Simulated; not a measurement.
**LaH3 with scf.max_iter changed**

Computed with a plane-wave PAW code (scalar-relativistic, PAW set soft_2): PBE, no spin polarisation, 420 eV cutoff, k-mesh 12×12×12. These are the settings of the reference run.

Cell:

```
CELL_PARAMETERS angstrom
-1.96724 1.96724 2.78914
1.96724 -1.96724 2.78914
1.96724 1.96724 -2.78914
ATOMIC_POSITIONS crystal
H 0.75000 0.25000 0.50000
H 0.25000 0.75000 0.50000
H 0.50000 0.50000 0.00000
La 0.00000 0.00000 0.00000
```

The reference run of this cell is solved again as a single point with these keys changed:

| key | reference run | changed run |
| --- | --- | --- |
| scf.max_iter | not typed | many |

Task: How far do the results move?

Result: It is refused before the calculation starts. Message: Error: YAML parse error: error: line 19 column 13: invalid u64
  --> <input>:19:13
   |
17 | scf:
18 |   occupations: { method: gaussian, width: 0.02 }
19 |   max_iter: many
   |             ^ invalid u64
20 | output:
21 |   forces: true
   |
